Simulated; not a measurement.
The cell is WN2 (started from an entry of an open crystallographic database); cell and atoms were relaxed with r2SCAN+rVV10. The symmetry is R-3m (No. 166, trigonal); conventional cell a = 3.004 Å, c = 14.216 Å, 12.35 Å³ an atom. W has 6 N at 2.02 Å and 6 W at 3.00 Å; N has 3 W at 2.02 Å.

3 runs of a PAW code on this cell differ in the functional (and in the settings that go with it). Levels are in eV from each run's valence top; v1 is the last filled band, c1 the first empty one.

Run A, mean stress +1.4 GPa (compression positive):

| point | v4 | v3 | v2 | v1 | c1 | c2 |
| --- | --- | --- | --- | --- | --- | --- |
| Γ | -6.43 | -0.42 | -0.39 | -0.39 | 0.19 | 0.19 |
| T | -5.45 | -2.27 | -0.48 | -0.48 | 0.21 | 0.21 |
| H₂ | -4.74 | -3.03 | -2.59 | -1.39 | 0.79 | 3.25 |
| L | -4.13 | -3.37 | -1.54 | -1.41 | 1.49 | 2.40 |
| S₀ | -4.86 | -2.92 | -2.66 | -1.47 | 0.77 | 3.31 |
| F | -3.75 | -3.18 | -1.73 | -1.02 | 0.88 | 2.40 |

Run B, mean stress -2.0 GPa (compression positive):

| point | v4 | v3 | v2 | v1 | c1 | c2 |
| --- | --- | --- | --- | --- | --- | --- |
| Γ | -7.00 | -0.47 | -0.34 | -0.34 | 1.31 | 1.31 |
| T | -6.00 | -2.48 | -0.44 | -0.44 | 1.34 | 1.34 |
| H₂ | -5.25 | -3.31 | -2.79 | -1.62 | 2.03 | 4.77 |
| L | -4.55 | -3.79 | -1.71 | -1.50 | 2.84 | 3.80 |
| S₀ | -5.39 | -3.18 | -2.88 | -1.72 | 2.01 | 4.83 |
| F | -4.18 | -3.52 | -1.91 | -1.10 | 2.13 | 3.81 |

Run C, mean stress -5.4 GPa (compression positive):

| point | v4 | v3 | v2 | v1 | c1 | c2 |
| --- | --- | --- | --- | --- | --- | --- |
| Γ | -6.16 | -0.44 | -0.33 | -0.33 | 0.01 | 0.01 |
| T | -5.25 | -2.29 | -0.42 | -0.42 | 0.03 | 0.03 |
| H₂ | -4.62 | -2.87 | -2.44 | -1.30 | 0.54 | 2.98 |
| L | -4.05 | -3.23 | -1.42 | -1.35 | 1.31 | 2.15 |
| S₀ | -4.75 | -2.78 | -2.50 | -1.38 | 0.53 | 3.03 |
| F | -3.61 | -3.10 | -1.60 | -0.98 | 0.69 | 2.15 |

**Question.** Match the runs to LDA, r2SCAN, PBE0.

**Answer.** A is r2SCAN, B is PBE0, C is LDA. In order of the gap: LDA 0.01, r2SCAN 0.19, PBE0 1.31 eV.

No spin polarisation and no zero-point or thermal motion.

Spin-orbit coupling is left out, which matters wherever the heavy atoms make up the band edges.

The stress of a hybrid is loosely converged in these runs.

Gaps or overlaps of about a tenth of an eV are at the limit of these meshes: between the points read a gap can be smaller or closed.

Run times: 6 timed runs behind this (inputs of 3 atoms) took 2.5 to 85 s of wall time each (median 17 s), on 2 threads of Intel Xeon Platinum 8488C (Sapphire Rapids). For example: PBE band structure, 2.5 s; LDA single point, 3 s; r2SCAN single point, 6.3 s; r2SCAN+rVV10 relaxation, 27 s; PBE0 single point, 85 s. Launch command: `dft run input.yaml --threads 2 --pin off --max-ram 2211MiB --backend cpu --events-out ev --progress --plain --runs-dir out`. This isn't a like-for-like benchmark. The hosts were shared, so the times are rough. The program was a development build.
